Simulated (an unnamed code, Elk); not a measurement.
**LaP: computed DOS**

Space group Fm-3m (No. 225). a = 6.025 Å, b = 6.025 Å, c = 6.025 Å, α = 90.00°, β = 90.00°, γ = 90.00°
| atom | site | symmetry | x | y | z |
| --- | --- | --- | --- | --- | --- |
| La | 4a | m-3m | 0.0000 | 0.0000 | 0.0000 |
| P | 4b | m-3m | 0.5000 | 0.0000 | 0.0000 |

The runs use the primitive cell with vectors (0.000, 3.013, 3.013), (3.013, 0.000, 3.013), (3.013, 3.013, 0.000) Å, to which the k mesh refers.

The cell is COD entry 1538844, as deposited and not checked against the literature; nothing was relaxed.

Spin–orbit coupling is left out, though it moves levels of the heavy atoms by tenths of an eV or more.

Theory: DFT, PBE, all-electron APW+lo, Dirac cores, scalar-relativistic bands (Elk 11.2.3 with local patches).

Numerical set-up: a Γ-centred 10×10×10 k mesh, Fermi–Dirac smearing of 0.0272 eV, R·Kmax = 8 on the mean sphere radius, lmax = 10, no spin polarisation; local orbitals for empty d or f shells were added to the species files; the unnamed code's LAPW agrees with Elk's plain run of this crystal in finding no gap (where the two part, Elk's levels and gaps are left out).

States per eV and cell, averaged over 0.4 eV, from -9.4 to 6.6 eV, with energies (bin centres) from the Fermi level; empty bins are left out. The partial columns, the largest 4 alone, are parts inside the muffin-tin spheres by angular momentum, or the part between the spheres (interstitial), summed over atoms of an element.

```csv
E (eV),total,La f,interstitial,La d,P p
-9.3,0.02,0.00,0.01,0.00,0.00
-8.9,0.40,0.00,0.13,0.01,0.00
-8.5,2.02,0.01,0.61,0.05,0.00
-8.1,2.25,0.01,0.65,0.04,0.00
-7.7,0.50,0.00,0.14,0.01,0.00
-3.1,0.06,0.00,0.04,0.00,0.02
-2.7,0.58,0.00,0.33,0.04,0.16
-2.3,1.49,0.01,0.82,0.12,0.44
-2.0,1.65,0.02,0.87,0.14,0.52
-1.6,2.51,0.03,1.19,0.32,0.87
-1.2,4.39,0.07,2.06,0.53,1.53
-0.8,3.35,0.10,1.57,0.35,1.16
-0.4,1.33,0.08,0.59,0.11,0.49
0.0,0.22,0.02,0.09,0.02,0.08
0.4,0.15,0.01,0.08,0.04,0.01
0.7,0.39,0.04,0.20,0.10,0.04
1.1,0.67,0.10,0.33,0.17,0.05
1.5,1.15,0.26,0.51,0.26,0.07
1.9,1.74,0.59,0.68,0.34,0.08
2.3,2.39,1.21,0.70,0.36,0.05
2.7,9.85,8.05,1.15,0.48,0.04
3.1,16.80,15.21,1.02,0.42,0.04
3.4,5.62,4.81,0.36,0.35,0.06
3.8,3.28,1.83,0.55,0.70,0.12
4.2,3.19,0.99,0.79,1.13,0.16
4.6,3.54,0.62,1.01,1.54,0.23
5.0,3.10,0.33,0.94,1.43,0.24
5.4,2.94,0.21,0.88,1.45,0.21
5.8,2.33,0.15,0.74,1.02,0.17
6.1,2.15,0.13,0.79,0.74,0.16
6.5,1.63,0.08,0.64,0.51,0.14
```

(1) Which of the resolved shells contributes most within 0.3 eV of the Fermi level?

## Answers

(1) P p, with 32 % of all states there; La d follows with 11 %.

Wall time of the runs with 2 atoms in the input: unnamed code, 19 s on one thread of Arm Neoverse V1. The hosts were shared, and the unnamed code was a development build.
